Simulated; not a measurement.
**What a change of settings does to a run on MgPd**

The cell is COD entry 1538006, as deposited and not checked against the literature; nothing was relaxed.

First run: DFT, LDA, all-electron LAPW, scalar-relativistic.

Command: `dft run input.yaml --threads 1 --pin off --max-ram 2048MiB --backend cpu --events-out ev --progress --plain --runs-dir out` The run took 16 s on 1 thread of Arm Neoverse V1, with other jobs on the host, peak memory 0.34 GiB.

```yaml
crystal:
  lattice:
    - [3.16, 0.0, 0.0]
    - [0.0, 3.16, 0.0]
    - [0.0, 0.0, 3.16]
  atoms:
    - { symbol: Mg, position: [0.0, 0.0, 0.0] }
    - { symbol: Pd, position: [0.5, 0.5, 0.5] }
kpoints:
  mp_grid: { grid: [12, 12, 12] }
  band_path:
    path:
      - [0.0, 0.0, 0.0]
      - [0.0, 0.5, 0.0]
      - [0.5, 0.5, 0.0]
      - [0.0, 0.0, 0.0]
      - [0.5, 0.5, 0.5]
      - [0.0, 0.5, 0.0]
      - [0.5, 0.5, 0.5]
      - [0.5, 0.5, 0.0]
    npoints: 5
scf:
  occupations: { method: fermi_dirac, width: 0.03 }
hamiltonian:
  xc: lda
  pseudopotentials: { kind: all_electron, lapw: { basis_error: 0.001 } }
output:
  forces: true
  stress: true
  eigenvalues: true
```

Result: converged; pressure -5.72 GPa; no gap on the k mesh; 9 SCF iterations.

Spin polarisation is left out, and whether a magnetic state lies lower isn't shown here.

The input is then changed:

```diff
@@ -22,4 +22,6 @@
 scf:
   occupations: { method: fermi_dirac, width: 0.03 }
+  algorithm: direct_min
+  mixing: { algorithm: broyden, beta: 0.05 }
 hamiltonian:
   xc: lda
```

**Question.** What does the second run give?

**Answer.** It converged; energy at zero smearing 0.0 meV/atom from the first run; pressure -5.72 GPa; no gap on the k mesh; 6 SCF iterations.
